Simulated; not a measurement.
ThTe:

```xyz
2
Lattice="3.8885 0.0000 0.0000 0.0000 3.8885 0.0000 0.0000 0.0000 3.8885" Properties=species:S:1:pos:R:3 pbc="T T T"
Th    1.9443    1.9443    1.9443
Te    0.0000    0.0000    0.0000
```

The cell isn't the ideal one: volume scaled by 1.04.

A run of the program on this cell left the log below. Logs are shortened: lines on timing, memory, paths and dates and some standing lists are left out, and cuts for length are marked.

```text
Warning: RAYON_NUM_THREADS=2 ignored (pool sized by the plan → 2); use --threads N
The last accepted step is kept in <dir> (removed where the run ends without a failure and the disk answers)
LAPW: plane waves up to 6.487 Å⁻¹, error target 1.0e-3 eV per atom; small_component_spin mean_spin; Te in spheres of 1.638 Å, 24 of its electrons in bands, Dirac shells []; Th in spheres of 1.629 Å, 30 of its electrons in bands, Dirac shells [] (how accurate: hamiltonian.pseudopotentials.lapw.basis_error, Limitations)
Engine: dft, x86_64-unknown-linux-gnu
Pseudopotentials: kind: all_electron
Pseudopotential: Th, LAPW, valence charge 30, lapw/all_electron/scalar/gaussian/Th, Koelling and Harmon's equation, gaussian nucleus
Pseudopotential: Te, LAPW, valence charge 24, lapw/all_electron/scalar/gaussian/Te, Koelling and Harmon's equation, gaussian nucleus
Functional definition: revPBE
  parameter kappa = 1.245
  parameter beta = 0.06672455060314922
  exchange = pbe_x(kappa = kappa, mu = beta*pi^2/3)
  correlation = pbe_c(beta = beta)
Crystal: 2 atoms, lattice volume = 58.796 Å³
Basis set: ecut = 160.311267320874 eV, 257 PW (Γ), exchange–correlation at level 2
Bands: 33, of which v1, the nominal top of the filled ones, is band 27 counted from 1 (26 counted from 0)
Symmetry: 48 space group operations
Space group: Pm-3m (ITA 221), of the structure as read, at distance tolerance 3.9e-5 Å
k-points: 20 of 343
Non-local potential: Th, projectors of the file, none
Non-local potential: Te, projectors of the file, none
Initial density: superposition of atomic densities (chi_scale 0.1, normalization cell, long waves kept (reshape's long-wave potential 0.00 eV rms))
Initial wavefunctions: plane waves of lowest kinetic energy (no species holds an atomic orbital)
Functional: x = revpbe(κ = 1.245, μ = 0.2195149727645171), c = pbe(β = 0.06672455060314922)
iter 1 solved again at ethr=1.16e-4 eV; its pass at ethr=1.00e-1 eV (dr2=6.25e-2 eV) is discarded
SCF iter   1: F=—  HF=-904208.588698 eV  |F-HF|=—  |Δ(HF+E_count)|=         —  Δρ=9.10e-3  dr2=6.25e-2  ethr=1.16e-4  ⟨swp⟩=3.0  Hψ=4448  notcnv=0
preconditioner: auto → Kerker (q_TF=auto, 2.690 Å⁻¹)  [metal: Δε(μ)=0.083 eV  Ē_g=10.920 eV  σ=0.100 eV  W_gap=0.20  n_scr=18 (ndim 8)  ℏωp=19.4 eV  f_vac=0.000  D(μ)=1.48/eV (n_scr^D=6)]
[... 45 lines left out ...]
SCF iter   2: F=-904208.554326 eV  HF=-904208.554326 eV  |F-HF|=3.38e-9  |Δ(HF+E_count)|=   1.15e-6  Δρ=2.19e-6  dr2=2.54e-9  ethr=1.03e-11  ⟨swp⟩=3.0  Hψ=2237  notcnv=0
SCF 4 converged in 2 iterations: F = -904208.554326 eV  dr2 = 2.54e-9
relax step   4: F+E_penalty+E_count = -904208.55432598 eV  Δ(F+E_penalty+E_count) = +4.212e-7 eV  max|allowed force component| = 3.616e-31 eV/Å  Δτ_max = 0.0000 Å  P = -0.017 GPa  Ω = 58.119 Å³  stress off target by 1.66e-2 GPa  SCF on the basis re-selected at this cell (its energy is not comparable with the rows above)  (2 SCF iters)
basis re-selected at this cell: Δ(F+E_penalty+E_count) = +4.212e-7 eV, ΔP = -0.000 GPa vs the last step (what re-selecting the basis moved, after the strain that the cell walked since its last selection, with what the two solves' SCF thresholds leave and, on support functions, any second-order correction that the steps lacked; it is no measure of the basis error at this ecutwfc). This SCF's stress stands 1.66e-2 GPa from its target on what of the cell is left free (relax.cell.stress_tol is 5.00e-2 GPa) and its largest allowed force component is 3.62e-31 eV/Å (relax.f_tol is 5.00e-3 eV/Å): within both
SCF converged after 2 iterations
Free energy (F): -904208.554326 eV
Harris-Foulkes:  -904208.554326 eV  (|F-HF|=3.38e-9)
Internal energy: -904208.509709 eV  (E = F + TS)
E sigma→0 (E₀):  -904208.532018 eV
Entropy (-TS):   -0.044617 eV (-22.308 meV/atom)
Fermi energy:    19.390075 eV
--- Per-component energies (eV) ---
  E_band       = -3060.053752
  E_kinetic    = 1054180.809361
  E_xc         = -17250.438970
  E_electrostatic = -1941138.880101  (all electrons and nuclei)
  E_smearing   = -0.044617  (= −TS)
  E_closure    = 0.000000  (closes the sum)
  E_atoms      = -904196.723033  (free atoms, spherical and without spin; not in F)
  Σ components = -904208.554326   (vs F -904208.554326, Δ=0.00e0)
  Basis errors (estimates in eV, not in F): energy 4.1e-4 per atom: plane waves 3.7e-4 (2.0e-4 summed), levels above the bands 1.9e-9, relativity 1.9e-8, radial functions 3.8e-5, core shells 7.5e-8; eigenvalues (radial functions only) 7.2e-7; not estimated: angular momenta, meshes, grids; target (lapw.basis_error) 1.0e-3; muffin-tin radii Te 1.632 Å, Th 1.622 Å
--- Forces (eV/Å), atoms counted from 1 ---
  atom   1  Th     0.00000000    -0.00000000     0.00000000
  atom   2  Te    -0.00000000     0.00000000     0.00000000
  max |Σ_I F_I| component: 5.92e-31 eV/Å
--- Stress (GPa, compression-positive) ---
       -0.016611       0.000000       0.000000
        0.000000      -0.016611       0.000000
        0.000000       0.000000      -0.016611
  P = ⅓ Tr σ = -0.0166 GPa (-0.166 kbar)
--- Relaxed structure (3 steps of the walk, 3 accepted, 1 SCFs on fresh bases) ---
  F+E_penalty+E_count = -904208.55432598 eV   max|allowed force component| = 3.616e-31 eV/Å   (the final SCF, on the basis selected at the relaxed cell)
  cell:  # Å, volume = 58.1185 Å³
    - [3.8735115329759915, 5.135813185032629e-34, -2.5679065925163143e-34]
    - [1.2839532962581572e-34, 3.8735115329759915, -1.2839532962581572e-34]
    - [-1.2839532962581572e-34, -1.2839532962581572e-34, 3.8735115329759915]
  atoms:
    - { symbol: Th, position: [0.5, 0.5, 0.5] }
    - { symbol: Te, position: [6.810208899115867e-35, 2.063699666399092e-36, -4.127399332798654e-36] }
```

Q: What input gives this log?

A: Relaxation of cell and atoms with revPBE, no spin polarisation. The files as run (others can give the same):

input.yaml
```yaml
crystal:
  lattice:
    - [3.88850579, 0.0, 0.0]
    - [0.0, 3.88850579, 0.0]
    - [0.0, 0.0, 3.88850579]
  atoms:
    - { symbol: Th, position: [0.5, 0.5, 0.5] }
    - { symbol: Te, position: [0.0, 0.0, 0.0] }
kpoints:
  mp_grid: { grid: [7, 7, 7] }
scf:
  occupations: { method: fermi_dirac, width: 0.1 }
hamiltonian:
  xc: revpbe
  pseudopotentials: { kind: all_electron, lapw: { basis_error: 0.001 } }
output:
  forces: true
  stress: true
relax:
  f_tol: 0.005
  max_steps: 60
  cell: {}
```

Potentials or basis: all-electron LAPW, scalar-relativistic.
Command:
```sh
$ dft run input.yaml --threads 2 --pin off --max-ram 6144MiB --backend cpu --events-out ev --progress --plain --runs-dir out
```

Caveat: spin-orbit coupling is left out, which moves the levels of the heavy elements.

Time and hardware: the revPBE cell relaxation behind this (2 atoms in its input) took 9.7 s on 2 threads of AMD EPYC 7R43 (Zen 3), with a peak memory of 0.34 GiB. The host was shared with other jobs. The program was a development build.
